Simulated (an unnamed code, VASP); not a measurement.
**Two plane-wave programs on HfH2**

The input INCAR:

```
SYSTEM = HfH2
PREC = Accurate
ENCUT = 520
EDIFF = 1E-7
ISMEAR = -1
SIGMA = 0.05
LREAL = .False.
LASPH = .True.
NELM = 60
ALGO = Normal
ISIF = 2
LWAVE = .False.
LCHARG = .True.
GGA = PE
LELF = .True.
LVHAR = .True.
NBANDS = 13
```

Contents of KPOINTS:

```
Automatic mesh
0
Gamma
  11 11 11
  0 0 0
```

The input POSCAR:

```
HfH2
1.0
   -1.7390000000      1.7390000000      2.1805000000
    1.7390000000     -1.7390000000      2.1805000000
    1.7390000000      1.7390000000     -2.1805000000
Hf H
1 2
Direct
   -0.0111450000     -0.0015890000     -0.0081620000
    0.2626860000      0.7462020000      0.4942980000
    0.7392620000      0.2339260000      0.4735950000
```

Contents of input.yaml:

```yaml
crystal:
  lattice:
    - [-1.739, 1.739, 2.1805]
    - [1.739, -1.739, 2.1805]
    - [1.739, 1.739, -2.1805]
  atoms:
    - { symbol: Hf, position: [-0.011145, -0.001589, -0.008162] }
    - { symbol: H, position: [0.262686, 0.746202, 0.494298] }
    - { symbol: H, position: [0.739262, 0.233926, 0.473595] }
hamiltonian:
  xc: pbe
  pseudopotentials: { kind: paw }
kpoints:
  mp_grid: { grid: [11, 11, 11] }
scf:
  occupations: { method: fermi_dirac, width: 0.05 }
output:
  forces: true
  stress: true
  eigenvalues: true
  write_density: true
  write_potential: true
  elf: true
  volumetric_format: npy
```

Change from the starting cell: atoms moved at random, drawn with an rms of 0.05 Å.

Alike in both runs: task single point; functional PBE; k mesh 11 × 11 × 11; occupations fermi-dirac, width 0.05 eV; no spin polarisation.

|  | VASP | unnamed code |
| --- | --- | --- |
| version | VASP 6.6.1 | unnamed code |
| potentials or method | VASP PAW PBE potentials, release 64 (Hf_pv, H) | unnamed-code PAW |
| plane-wave cutoff (eV) | 520 | 420 |
| valence electrons in the cell | 12 | 28 |

The unnamed code gave:

| Item | Value |
| --- | --- |
| gap on the k mesh at the Fermi level (eV) | none |
| pressure (GPa) | -0.2 |
| largest component of the traceless stress (GPa) | 1.61 |
| rms of the force components (eV/Å) | 0.223 |

Question: Which values does VASP return?

Answer: gap on the k mesh at the Fermi level (eV): none; pressure (GPa): -1.0; largest component of the traceless stress (GPa): 1.61; rms of the force components (eV/Å): 0.224.

Atom by atom the forces differ by 0.001 eV/Å (rms over components). A gap of «none» marks a metal or a gap that the smearing closes. The functional is the same, so the differences come from potentials, cutoffs and numerics. The two sets of potentials don't hold the same shells in valence.

The runs have no spin-orbit coupling, so splittings on Hf are missing.

Run times:

|  | VASP | unnamed code |
| --- | --- | --- |
| wall time | not given | 18 s |
| run on | 1 core | 2 threads |
| processor | AMD EPYC 7R43 (Zen 3) | Arm Neoverse V1 |
| launch command | `mpirun -np 1 vasp_std > vasp.out` | `dft run input.yaml --threads 2 --pin off --max-ram 5120MiB --backend cpu --events-out ev --progress --plain --runs-dir out` |

Each time is that of a single run on a host shared with other jobs, which can slow it. A time includes anything else that the run computed. The unnamed code was a development build.
